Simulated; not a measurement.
Runs of the program on ScB2. The structure is hexagonal, space group P6/mmm (No. 191). The conventional cell has a = 3.150 Å, b = 3.150 Å, c = 3.520 Å, α = 90.00°, β = 90.00°, γ = 120.00°. Around Sc (site symmetry 6/mmm) lie 12 B at 2.53 Å. B (site symmetry -6m2) has 3 B at 1.82 Å as nearest neighbours.

```tsv
task	level	cutoff (eV)	basis error allowed	pressure (GPa)
band structure	r2SCAN	258	0.002 eV/atom	-0.8
band structure	PBEsol	258	0.002 eV/atom	-4.9
band structure	LDA	261	0.002 eV/atom	(a)
single point	PBEsol	285	0.001 eV/atom	-4.9
```

Alike in all rows: potentials or basis all-electron LAPW, scalar-relativistic; no spin polarisation; cell as given; k mesh 10 × 10 × 8; smearing fermi-dirac 0.05 eV.

Problem. Estimate the missing entries.

Solution. (a) -9.8.

Not every run made on this cell is shown here.

Cost: 4 timed runs behind this (inputs of 3 atoms) took 4 to 9 s of wall time each, on 2 threads of AMD EPYC 7R43 (Zen 3) or Arm Neoverse V1. The hosts were shared with other jobs. The program was a development build.
